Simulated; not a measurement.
ZnO2H2 (P-3m1) from a database structure, relaxed with r2SCAN+rVV10. The symmetry is P-3m1 (No. 164, trigonal); conventional cell a = 3.174 Å, c = 4.524 Å, 7.90 Å³ an atom. Zn has 6 O at 2.10 Å; H has 1 O at 0.96 Å; O has 1 H at 0.96 Å and 3 Zn at 2.10 Å.

```xyz
5
Lattice="2.7488 -1.5872 0.0394 2.7488 1.5872 0.0394 -0.0646 0.0000 4.5239" Properties=species:S:1:pos:R:3 pbc="T T T"
Zn    2.7488   -1.8161    0.0394
H     3.6366   -0.2287    2.0495
H     1.7965   -0.2287    2.5532
O     3.6504   -0.2288    1.0849
O     1.7827   -0.2288    3.5178
```

5 runs of a plane-wave code on this cell differ in the functional (and in the settings that go with it). Levels are in eV from each run's valence top; v1 is the last filled band, c1 the first empty one.

Run A, mean stress +1.9 GPa (compression positive):
```tsv
point	v4	v3	v2	v1	c1	c2
Γ	-1.01	-1.01	-0.34	-0.34	5.29	9.40
M	-3.28	-2.94	-2.60	0.00	10.23	10.75
K	-4.17	-2.10	-1.97	-1.97	11.49	11.93
A	-1.24	-1.24	-0.10	-0.10	7.82	8.66
L	-2.91	-2.21	-2.17	-0.48	9.70	10.48
H	-4.06	-3.00	-1.07	-1.07	11.71	11.94
```

Run B, mean stress -2.5 GPa (compression positive):
```tsv
point	v4	v3	v2	v1	c1	c2
Γ	-1.15	-1.15	-0.27	-0.27	2.45	6.48
M	-3.33	-2.64	-2.33	0.00	7.18	7.46
K	-3.41	-2.18	-1.73	-1.73	8.04	8.79
A	-1.35	-1.35	-0.06	-0.06	4.82	5.61
L	-2.98	-2.23	-1.89	-0.43	6.46	7.49
H	-3.56	-3.08	-0.94	-0.94	8.23	8.75
```

Run C, mean stress +1.1 GPa (compression positive):
```tsv
point	v4	v3	v2	v1	c1	c2
Γ	-1.19	-1.19	-0.27	-0.27	3.20	7.39
M	-3.30	-2.66	-2.35	0.00	8.08	8.48
K	-3.36	-2.19	-1.70	-1.70	9.11	9.72
A	-1.39	-1.39	-0.06	-0.06	5.76	6.43
L	-2.99	-2.26	-1.91	-0.41	7.49	8.38
H	-3.49	-3.05	-0.95	-0.95	9.31	9.73
```

Run D, mean stress +2.1 GPa (compression positive):
```tsv
point	v4	v3	v2	v1	c1	c2
Γ	-0.79	-0.79	-0.50	-0.50	13.98	17.94
M	-3.90	-3.30	-2.63	0.00	19.19	19.91
K	-4.71	-2.35	-2.35	-2.01	20.80	21.03
A	-1.07	-1.07	-0.21	-0.21	16.46	17.87
L	-2.80	-2.51	-2.12	-0.60	18.98	19.02
H	-3.99	-2.98	-1.22	-1.22	20.68	21.13
```

Run E, mean stress +1.0 GPa (compression positive):
```tsv
point	v4	v3	v2	v1	c1	c2
Γ	-0.99	-0.99	-0.35	-0.35	5.80	9.91
M	-3.29	-3.04	-2.60	0.00	10.77	11.32
K	-4.31	-2.09	-2.01	-2.01	12.09	12.49
A	-1.22	-1.22	-0.11	-0.11	8.33	9.21
L	-2.91	-2.25	-2.16	-0.49	10.26	10.99
H	-4.06	-3.00	-1.09	-1.09	12.32	12.50
```

Question: Match the runs to LDA, r2SCAN, DDH-PBE0, PBE0, Hartree-Fock.

Answer: A is PBE0, B is LDA, C is r2SCAN, D is Hartree-Fock, E is DDH-PBE0. In order of the gap: LDA 2.45, r2SCAN 3.20, PBE0 5.29, DDH-PBE0 5.80, Hartree-Fock 13.98 eV.

Spin-unpolarised throughout; all numbers are computed.

The stress of a hybrid is loosely converged in these runs.

The meshes of the hybrids are coarse, so their gaps aren't converged to the digits shown.

Timing: 9 timed runs behind this (inputs of 5 atoms) took 13 s to 2.7 min of wall time each (median 90 s), on 4 threads of Intel Xeon at 2.5 GHz (Skylake/Cascade Lake). Of these: LDA single point, 13 s; PBE band structure, 15 s; r2SCAN single point, 24 s; r2SCAN+rVV10 relaxation, 1.9 min; PBE0 single point, 2.7 min. Launch command: `dft run input.yaml --threads 4 --pin off --max-ram 5529MiB --backend cpu --events-out ev --progress --plain --runs-dir out`. The times give a sense of scale, and aren't a controlled comparison. The hosts were shared with other jobs. The program was a development build.
